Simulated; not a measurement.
Clamped-ion strain scan in MgCl$_{2}$

Theory: DFT r2SCAN, scalar-relativistic, plane waves, PAW. Settings: plane waves to 500 eV, k-mesh 9×9×4 (Γ-centred), Gaussian smearing 0.05 eV. No spin polarisation. Energies are free energies at this smearing, counted from the undisturbed cell; pressure is positive in compression.

Zero of the scan (as given, not relaxed at this level; it stands at 0.2 GPa; this form isn't the usual structure):

```
Mg Cl
1.0
     3.64100    0.00000    0.00000
    -1.82050    3.15320    0.00000
     0.00000    0.00000    5.92700
Mg Cl
1 2
Cartesian
  0.0000 0.0000 0.0000
  0.0000 2.1021 1.3632
  1.8205 1.0511 4.5638
```

The cell holds layers and no dispersion correction was added, so their binding is poorly described.

The cell is strained by ε times the Voigt pattern (1, -1, 0, 0, 0, 0) (xx, yy, zz, yz, xz, xy; engineering shear) with fractional coordinates fixed.

```
      ε  ΔE (meV/atom) stress summed along the pattern (GPa, tension positive) pressure (GPa) gap on the mesh (eV)
-0.0200            3.2                                                    -2.26             0.3                  6.38
-0.0150            1.8                                                        ?             0.2                     ?
-0.0100              ?                                                    -1.12               ?                  6.39
 0.0000            0.0                                                     0.00             0.2                  6.39
 0.0050            0.2                                                     0.55             0.2                  6.39
 0.0150            1.7                                                     1.64             0.2                  6.38
 0.0200            3.1                                                     2.17             0.3                  6.37
```

Give the withheld values.

stress summed along the pattern (GPa, tension positive) at ε = -0.0150: -1.69; gap on the mesh (eV) at ε = -0.0150: 6.38; ΔE (meV/atom) at ε = -0.0100: 0.8; pressure (GPa) at ε = -0.0100: 0.2.

Time and hardware: 7 of the runs behind this (r2SCAN single point; inputs of 3 atoms) took 12 to 24 s of wall time each (median 23 s), on one thread (processor not recorded). The program was a development build.
